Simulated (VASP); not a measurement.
A run of VASP 6.6.1 is set up as follows.

File INCAR:

```
PREC = Accurate
ENCUT = 300
EDIFF = 1E-6
ISMEAR = 0
SIGMA = 0.03
LREAL = False
LASPH = True
NELM = 80
ALGO = Normal
ISIF = 3
LWAVE = False
LCHARG = False
GGA = PE
IBRION = 2
NSW = 90
EDIFFG = -0.01
```

KPOINTS

```
Automatic mesh
0
Gamma
  5 5 5
```

Contents of POSCAR:

```
InTe
1.0
    0.0000000000      3.0800000000      3.0800000000
    3.0800000000      0.0000000000      3.0800000000
    3.0800000000      3.0800000000      0.0000000000
In Te
1 1
Direct
    0.0000000000      0.0000000000      0.0000000000
    0.5000000000      0.5000000000      0.5000000000
```

Potentials or basis: VASP PAW PBE potentials, release 64 (In, Te).

Launch:

```bash
$ cat potpaw_PBE.64/In/POTCAR potpaw_PBE.64/Te/POTCAR > POTCAR
$ mpirun -np 1 vasp_std > vasp.out
```

(1) Estimate the relaxed volume.

(2) Predict the relaxed cell.

Answers

(1) 31.22 Å³/atom.

(2) a = 4.453 Å, b = 4.453 Å, c = 4.453 Å, α = 60.00°, β = 60.00°, γ = 60.00°.

The PBE cell relaxation behind this (2 atoms in its input) needed 16 s of wall time on one MPI rank of Intel Xeon Platinum 8259CL (Skylake/Cascade Lake). The host was shared with other jobs, which can slow a run.
